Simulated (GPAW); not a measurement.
Runs of GPAW 26.7.0 on SnSe. The structure is cubic, space group Fm-3m (No. 225). Conventional cell: a = 6.020 Å, b = 6.020 Å, c = 6.020 Å, α = 90.00°, β = 90.00°, γ = 90.00°. Sn (site symmetry m-3m) has 6 Se at 3.01 Å as nearest neighbours. Around Se (site symmetry m-3m) lie 6 Sn at 3.01 Å. Measurements of this composition are mostly on another form, of space group No. 62.

```csv
task,level,potentials or basis,spin,cell,k mesh,smearing,optimizer,fmax,max steps,target pressure,convergence,gap on the mesh (eV),pressure (GPa),relaxed volume (Å³/atom)
relaxation of cell and atoms,revPBE,"the program's PAW data sets (release 1.2.1) made for this functional, pw",off,relaxed to 10 GPa,8 × 8 × 8,fermi-dirac 0.05 eV,BFGS,0.02 eV/Å,100,10 GPa,density=1e-05 forces=0.0001,0.72,9.9,-
single point,PBE,"GPAW PAW data sets (gpaw-data 1.2.1), pw",off,as given,8 × 8 × 8,gaussian 0.029 eV,-,-,-,-,-,0.60,0.8,-
single point,PBE,"GPAW PAW data sets (gpaw-data 1.2.1), pw",off,as given,8 × 8 × 8,gaussian 0.015 eV,-,-,-,-,-,0.60,0.8,-
relaxation of cell and atoms,revPBE+D3(BJ),"the program's PAW data sets (release 1.2.1) made for this functional, pw",off,relaxed to -2 GPa,8 × 8 × 8,fermi-dirac 0.05 eV,BFGS,0.02 eV/Å,60,-2 GPa,density=1e-05 forces=0.0001,0.57,-2.1,-
band structure,r2SCAN,"GPAW PAW data sets (gpaw-data 1.2.1), pw","SOC, no magnetisation",as given,6 × 6 × 6,fermi-dirac 0.05 eV,-,-,-,-,-,-,-0.5,-
single point,PBE,"GPAW PAW data sets (gpaw-data 1.2.1), pw",off,as given,8 × 8 × 8,gaussian 0.022 eV,-,-,-,-,-,0.60,0.8,-
relaxation of cell and atoms,PBEsol+D3(BJ),"PAW data sets generated in the run's folder for this functional, pw",off,relaxed,8 × 8 × 8,fermi-dirac 0.05 eV,BFGS,0.02 eV/Å,100,-,density=1e-05 forces=0.0001,0.73,0.0,25.23
band structure,PBE+D3(BJ),"GPAW PAW data sets (gpaw-data 1.2.1), pw",off,as given,8 × 8 × 8,fermi-dirac 0.1 eV,-,-,-,-,-,-,-1.4,-
relaxation of cell and atoms,BLYP+D3(BJ),"PAW data sets generated in the run's folder for this functional, pw",off,relaxed,8 × 8 × 8,fermi-dirac 0.05 eV,BFGS,0.02 eV/Å,100,-,density=1e-05 forces=0.0001,(a),0.0,27.12
single point,PBE,"GPAW PAW data sets (gpaw-data 1.2.1), pw",off,as given,8 × 8 × 8,gaussian 0.017 eV,-,-,-,-,-,0.60,0.8,-
relaxation of cell and atoms,RPBE+D4,"the program's PAW data sets (release 1.2.1) made for this functional, pw",off,relaxed,8 × 8 × 8,fermi-dirac 0.05 eV,LBFGS,0.02 eV/Å,100,-,density=1e-05 forces=0.0001,0.71,-0.1,26.22
relaxation of cell and atoms,RPBE,"the program's PAW data sets (release 1.2.1) made for this functional, pw",off,relaxed,8 × 8 × 8,fermi-dirac 0.05 eV,BFGS,0.05 eV/Å,60,-,density=1e-05 forces=0.0001,(b),0.1,28.58
```

Alike in all rows: cutoff (eV) 600.

Problem. Fill in the values left out.

Solution. (a) 0.41; (b) 0.35.

Caveats: spin-orbit coupling is left out, which moves the levels of the heavy elements (some runs); the real-space grid changes only in steps as the cell moves (some runs); spin-orbit coupling was added after a scalar SCF, so levels and gaps hold it while energy, forces, pressure and moments don't (some runs); this program's spin-orbit splittings come out too wide for heavy elements (some runs); the PAW data sets were made with another functional, which shifts forces and pressure a little (some runs).

A k mesh can miss the band edges, and rows without SOC leave out spin-orbit coupling on Se, Sn.

Cost: 12 timed runs behind this (inputs of 2 atoms) took 14 s to 2.5 min of wall time each (median 41 s), on one thread of Arm Neoverse V1 or Arm Neoverse V2. For example: PBE single point (4 runs), 14 s each; PBE+D3(BJ) band structure, 38 s; BLYP+D3(BJ) cell relaxation, 44 s; PBEsol+D3(BJ) cell relaxation, 71 s; revPBE cell relaxation, 71 s; r2SCAN band structure, 2.5 min. The times give a sense of scale, and aren't a controlled comparison. The hosts were shared, so the times are rough.
